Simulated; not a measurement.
**Li$_{3}$Hg: computed DOS**

```cif
data_structure
_symmetry_space_group_name_H-M 'Fm-3m'
_symmetry_Int_Tables_number 225
_cell_length_a 6.5610
_cell_length_b 6.5610
_cell_length_c 6.5610
_cell_angle_alpha 90.000
_cell_angle_beta 90.000
_cell_angle_gamma 90.000
_cell_volume 282.43
loop_
_atom_site_label
_atom_site_type_symbol
_atom_site_symmetry_multiplicity
_atom_site_Wyckoff_symbol
_atom_site_fract_x
_atom_site_fract_y
_atom_site_fract_z
_atom_site_occupancy
Li1 Li 8 c 0.25000 0.75000 0.75000 1
Li2 Li 4 b 0.50000 0.00000 0.00000 1
Hg1 Hg 4 a 0.00000 0.00000 0.00000 1
```

The runs use the primitive cell with vectors (0.000, 3.280, 3.280), (3.280, 0.000, 3.280), (3.280, 3.280, 0.000) Å, to which the k mesh refers.

Symmetry: Fm-3m, No. 225, cubic system. Conventional cell: a = 6.561 Å, b = 6.561 Å, c = 6.561 Å, α = 90.00°, β = 90.00°, γ = 90.00°. Li (site symmetry -43m) has 4 Li at 2.84 Å and 4 Hg at 2.84 Å as nearest neighbours. Li (site symmetry m-3m) has 8 Li at 2.84 Å as nearest neighbours. Around Hg (site symmetry m-3m) lie 8 Li at 2.84 Å.

The geometry is COD entry 1539517, unchecked; take it as a test cell. It is an old determination, and later ones may differ.

No spin–orbit coupling, which matters for the heavy atoms here.

Level of theory: DFT, LDA, all-electron LAPW, scalar-relativistic.

Numerical set-up: a Γ-centred 10×10×10 k mesh, Fermi–Dirac smearing of 0.08 eV, basis error target 0.5 meV/atom, no spin polarisation.

States per eV and cell, averaged over 0.4 eV, from -7.4 to 2.8 eV, with energies (bin centres) from the Fermi level; empty bins are left out. The partial columns, the largest 3 alone, are projections on Löwdin-orthogonalised atomic shells (those that the program's projection atoms carry: the occupied ones and, for some elements, an empty d or f shell; other empty shells have no column), summed over atoms of an element. Weights on diffuse s and p shells depend on that basis and aren't pure angular character.

```csv
E (eV),total,Hg 5d,Li 2s,Hg 6s
-7.3,9.55,9.38,0.13,0.03
-6.9,15.45,15.34,0.07,0.01
-6.5,0.05,0.00,0.03,0.02
-6.1,0.42,0.00,0.24,0.17
-5.7,0.73,0.01,0.34,0.35
-5.3,1.33,0.03,0.44,0.83
-4.9,2.00,0.04,0.35,1.58
-4.5,0.47,0.01,0.03,0.42
-2.1,0.42,0.00,0.38,0.01
-1.7,1.30,0.01,1.11,0.07
-1.3,1.68,0.01,1.31,0.16
-0.9,1.17,0.01,0.81,0.12
-0.5,1.44,0.01,0.86,0.10
-0.1,1.85,0.01,0.82,0.10
0.3,1.61,0.01,0.62,0.07
0.7,1.44,0.01,0.45,0.06
1.1,1.24,0.01,0.32,0.05
1.5,1.02,0.00,0.20,0.04
1.9,0.80,0.00,0.11,0.03
2.3,0.50,0.00,0.07,0.03
2.7,0.58,0.00,0.18,0.04
```

Problem. Where is the centre of the filled Hg 5d states between -14 eV and the top of the filled states?

Solution. -7.06 eV from the Fermi level.

Timing: the run behind this (4 atoms in its input) took 13 s of wall time on one thread of Intel Xeon 6975P-C (Granite Rapids), with a peak memory of 0.39 GiB. The command was `dft run input.yaml --threads 1 --pin off --max-ram 4096MiB --backend cpu --events-out ev --progress --plain --runs-dir out`. The host was shared, and the program was a development build.
